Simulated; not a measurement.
HgS:

```
Hg S
1.0
     0.00000    2.92585    2.92585
     2.92585    0.00000    2.92585
     2.92585    2.92585    0.00000
Hg S
1 1
Direct
  0.00000 0.00000 0.00000
  0.75000 0.75000 0.75000
```

Measurements of this composition are mostly on another form, of space group No. 152.

| Item | Value |
| --- | --- |
| Program | unnamed code |
| Task | relaxation of cell and atoms |
| Functional | PBE |
| Potentials or basis | built-in PAW |
| Cutoff | 420 eV (not typed: the program's choice for these potentials) |
| k mesh | 6 × 6 × 6 |
| Occupations | fermi-dirac, width 0.05 eV |
| Spin | spin-orbit coupling, no magnetisation |

At the start: volume 25.05 Å³/atom.

**Question.** Where does the relaxation end?

**Answer.** It ends after 4 steps and the volume is 26.58 Å³/atom (+6.1 %); space group F-43m (No. 216, to 0.05 Å).

Step by step:
```tsv
step	energy change (eV)	largest force (eV/Å)	volume (Å³)
1	0.0000	0.0000	50.09
2	-0.0319	0.0000	53.12
3	-0.0319	0.0000	53.17
4	-0.0324	0.0000	53.17
```

Final structure:
```
Hg S
1.0
     0.00000    2.98455    2.98455
     2.98455    0.00000    2.98455
     2.98455    2.98455    0.00000
Hg S
1 1
Direct
  0.00000 0.00000 0.00000
  0.75000 0.75000 0.75000
```

Caveat: the plane-wave basis is chosen anew once the cell has moved, so the energies of steps on either side of that aren't comparable.

Cost: the PBE cell relaxation with spin-orbit coupling behind this (2 atoms in its input) needed 13 s of wall time on 2 threads of Arm Neoverse V2, with a peak memory of 0.44 GiB. Command: `dft run input.yaml --threads 2 --pin off --max-ram 5632MiB --backend cpu --events-out ev --progress --plain --runs-dir out`. The host was shared, so the time is rough. The program was a development build.
